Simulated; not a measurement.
# From the elastic tensor of ScAl$_{3}$ at 5 GPa (stress–strain coefficients) to moduli and sound speeds

These are results of DFT PBEsol, scalar-relativistic, plane waves, PAW, not measurements. Cutoff 420 eV, 10×10×10 k-points (Γ-centred), Fermi-Dirac smearing of 0.15 eV. No spin polarisation.

Symmetry: Pm-3m, No. 221, cubic system. Conventional cell: a = 4.007 Å, b = 4.007 Å, c = 4.007 Å, α = 90.00°, β = 90.00°, γ = 90.00°. Around Sc (site symmetry m-3m) lie 12 Al at 2.83 Å. Al (site symmetry 4/mmm) has 4 Sc at 2.83 Å and 8 Al at 2.83 Å as nearest neighbours.

In a metal, frequencies and elastic constants depend on the k mesh and the smearing, soft modes and shear constants most. Other phases may be more stable at this pressure.

Relaxed-ion constants (GPa, on the Cartesian axes of the calculation):
```
216.3  57.8  57.8   0.0   0.0   0.0
 57.8 216.3  57.8   0.0   0.0   0.0
 57.8  57.8 216.3   0.0   0.0   0.0
  0.0   0.0   0.0  89.5   0.0   0.0
  0.0   0.0   0.0   0.0  89.5   0.0
  0.0   0.0   0.0   0.0   0.0  89.5
```

Density 3.250 g/cm³; 4 atoms in 64.33 Å³.

The values that follow are for a polycrystal of randomly turned grains, by Hill's mean where one number stands.

With S = C⁻¹: B_V = (C11+C22+C33+2(C12+C13+C23))/9, G_V = (C11+C22+C33−C12−C13−C23+3(C44+C55+C66))/15, 1/B_R = S11+S22+S33+2(S12+S13+S23), 15/G_R = 4(S11+S22+S33−S12−S13−S23)+3(S44+S55+S66); Hill is their mean. Then v_l = √((B+4G/3)/ρ), v_t = √(G/ρ), v_m = [(2/v_t³+1/v_l³)/3]^(−1/3) and Θ = (ħ/k_B)·v_m·(6π²n/V)^(1/3) for n atoms in the volume V; E = 9BG/(3B+G), ν = (3B−2G)/(2(3B+G)) and A^U = 5G_V/G_R + B_V/B_R − 6.

| Property | Result |
| --- | --- |
| Bulk modulus, Voigt / Reuss / Hill | 110.7 / 110.7 / 110.7 GPa |
| Shear modulus, Voigt / Reuss / Hill | 85.4 / 85.1 / 85.3 GPa |
| Young's modulus | 204 GPa |
| Poisson ratio | 0.193 |
| Pugh ratio B/G | 1.30 |
| Universal anisotropy index | 0.02 |
| Longitudinal and transverse sound speeds | 8309 and 5123 m/s |
| Debye temperature from the mean sound speed | 667 K |

Whether ScAl3 exists in this form wasn't checked.

Cost: 1 run of about 0.82 core-minutes, on Intel Xeon Platinum 8259CL (Skylake/Cascade Lake) (shared hosts).

The compressed crystal resists shear strongly for its bulk modulus, unlike elemental aluminium, which is much softer in shear. C12 lies well below C44, whereas purely central forces under pressure would place it above, so angular or many-body forces matter. The likely source is hybridisation between Sc 3d and Al 3p states, which gives the metallic bonding a directional part. This need not make the crystal anisotropic: C44 is only slightly larger than (C11 − C12)/2, so the two independent shears are almost equally stiff and the Voigt and Reuss bounds nearly coincide. The high Debye temperature follows from this shear stiffness together with the low density, since the transverse branches dominate the mean sound speed.

The constants satisfy the cubic stability conditions for homogeneous strain at this pressure, which doesn't exclude phonon instabilities at finite wavevector. The low B/G ratio suggests limited ductility, but actual fracture behaviour also depends on dislocation mobility, antiphase-boundary energies and grain-boundary cohesion, none of which follows from elastic constants.
